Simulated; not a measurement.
Crystal: AlFe3.

```
CELL_PARAMETERS angstrom
0.00000 2.88714 2.88714
2.88714 0.00000 2.88714
2.88714 2.88714 0.00000
ATOMIC_POSITIONS crystal
Fe 0.75000 0.75000 0.75000
Fe 0.25000 0.25000 0.25000
Fe 0.50000 0.50000 0.50000
Al 0.00000 0.00000 0.00000
```

The cell comes from a database or a generator and needn't be the stable form of this composition.

Base run:

| Quantity | Value |
| --- | --- |
| Program | unnamed code |
| Functional | PBE |
| Potentials or basis | built-in PAW |
| Cutoff | 420 eV (not typed: the program's choice for these potentials) |
| k mesh | 8 × 8 × 8 |
| Occupations | fermi-dirac, width 0.05 eV |
| Spin | collinear spin, antiferromagnetic start |
| Starting moments | [3.0, -3.0, 3.0, 0.0] μB |

Its results: band gap on the k mesh none (metal or under the smearing width); pressure -2.8 GPa.

Q: After a change of settings the same cell gave: band gap on the k mesh none (metal or under the smearing width); pressure -15.1 GPa. Which change was it?
A. spin from collinear spin, antiferromagnetic start to collinear spin, random start; moments at the start from [3.0, -3.0, 3.0, 0.0] to [2.68, -3.35, 1.58, 0.0]
B. spin from collinear spin, antiferromagnetic start to no spin polarisation
C. spin from collinear spin, antiferromagnetic start to collinear spin, ferromagnetic start; moments at the start from [3.0, -3.0, 3.0, 0.0] to [3.0, 3.0, 3.0, 0.0]
D. spin from collinear spin, antiferromagnetic start to collinear spin, ferrimagnetic start; moments at the start from [3.0, -3.0, 3.0, 0.0] to [3.0, -1.5, 3.0, 0.0]

A: B.

Caveats: the starting moments weren't kept (some runs).

Timing: 5 timed runs behind this (PBE single point; inputs of 4 atoms) took 2 to 17 s of wall time each (median 15 s), on 2 threads of Intel Xeon Platinum 8259CL (Skylake/Cascade Lake). Launch command: `dft run input.yaml --threads 2 --pin off --max-ram 5632MiB --backend cpu --events-out ev --progress --plain --runs-dir out`. The hosts were shared, so the times are rough. The program was a development build.
